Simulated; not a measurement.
## As2O5 — coordination and ⁷⁵As quadrupole coupling

Cell: a computed structure from the Materials Project (it need not be an observed phase), atoms as given.

```cif
data_As2O5
_symmetry_space_group_name_H-M 'P4_12_12'
_symmetry_Int_Tables_number 92
_cell_length_a 8.6186
_cell_length_b 8.6186
_cell_length_c 4.6339
_cell_angle_alpha 90.000
_cell_angle_beta 90.000
_cell_angle_gamma 90.000
loop_
_atom_site_label
_atom_site_type_symbol
_atom_site_symmetry_multiplicity
_atom_site_Wyckoff_symbol
_atom_site_fract_x
_atom_site_fract_y
_atom_site_fract_z
As1 As 4 a 0.5979 0.5979 0.5000
As2 As 4 a 0.2159 0.2159 0.5000
O9 O 8 b 0.9764 0.7553 0.0739
O11 O 8 b 0.2356 0.3451 0.2296
O12 O 4 a 0.5560 0.4440 0.7500
```

One atom of each set is listed.

Level of theory: DFT, r2SCAN, plane waves and PAW, scalar-relativistic, 500 eV cutoff, Γ-centred 3×3×5 k-points, Fermi–Dirac smearing 0.02 eV.

Q(⁷⁵As) = 311.0 mb.

Q: Rank these As sites by |C_Q|, smallest first.
A. As2: 4 O at 1.68–1.71 Å
B. As1: 6 O at 1.80–1.85 Å

A: B (15.3 MHz, η = 0.73), A (35.3 MHz, η = 0.46).

Like point charges on the first shell alone (each adding as 1/d³) would give the same order.

The largest force is 0.3 eV/Å, so the atoms aren't at the calculated equilibrium and relaxing them would move these values.

Run time: the run behind this (28 atoms in its input) took 2.5 min of wall time on one thread of Arm Neoverse V2. Command: `dft run input.yaml --threads 1 --pin off --max-ram 2560MiB --backend cpu --events-out ev --progress --plain --runs-dir out`. The host was shared with other jobs. The program was a development build.
